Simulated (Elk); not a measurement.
# Turning relativity up and down in AlAu

```yaml
crystal:
  lattice:
    - [3.22394, 0.00000, 0.00000]
    - [0.00000, 3.22394, 0.00000]
    - [0.00000, 0.00000, 3.22394]
  atoms:
    - { symbol: Al, position: [0.00000, 0.00000, 0.00000] }
    - { symbol: Au, position: [0.50000, 0.50000, 0.50000] }
```

The cell is Materials Project entry mp-10871, used as a structure alone.

Computed with Elk 11.2.3 (with local patches); functional PBEsol, scalar-relativistic. Settings: a Γ-centred 10×10×10 k mesh, Fermi–Dirac smearing of 0.054 eV, R·Kmax = 7.5, lmax = 8, sphere radii Al 2.20, Au 2.80 bohr, no spin polarisation. Methods: all-electron APW+lo with Dirac cores.

Spin–orbit coupling is left out of the bands (the Dirac cores keep it), which matters for the heavy atoms. Elk's basis wasn't converged run by run.

The speed of light is multiplied by the factor in the first column at a fixed cell: 100 is the non-relativistic limit, and factors under 1 make relativity stronger than in nature. Core levels are depths below the Fermi level (valence top where gapped); d and s states are counted within 12 eV under the Fermi level.

```
c/c0  N(EF), interpolated DOS (states/eV/atom)  Au 5s (eV)  Au 4p splitting (eV)  centre of filled d (eV)  filled s in the sphere (e)  sphere electrons − Z, Au
0.85                                      0.34       120.0                151.98                    -4.67                        1.04                    -0.453
   1                                      0.29       106.8                 97.21                    -5.34                        0.82                    -0.517
1.15                                      0.30       100.0                 68.51                    -5.77                        0.72                         ?
   5                                      0.33        84.0                  3.02                    -6.76                        0.52                         ?
 100                                      0.33        83.2                  0.01                    -6.81                        0.51                    -0.634
```

(1) Give the missing entry: row "1.15", column "sphere electrons − Z, Au".

(2) Give the missing entry: row "5", column "sphere electrons − Z, Au".

(3) How does the Au 4p splitting scale with c?

Answers

(1) -0.553.

(2) -0.631.

(3) From c/c0 = 0.85 to 5 it falls from 151.98 to 3.02 eV, a power of c^-2.21. First-order theory gives c^−2; the excess comes from higher orders in (Z/c)², which pull the p1/2 state in.

Timing: 5 timed runs behind this (inputs of 2 atoms) needed 42 to 46 s of wall time each (median 44 s), on one thread of Arm Neoverse N1. Launch command: `OMP_NUM_THREADS=1 elk`. The hosts were shared with other jobs, which can slow a run.
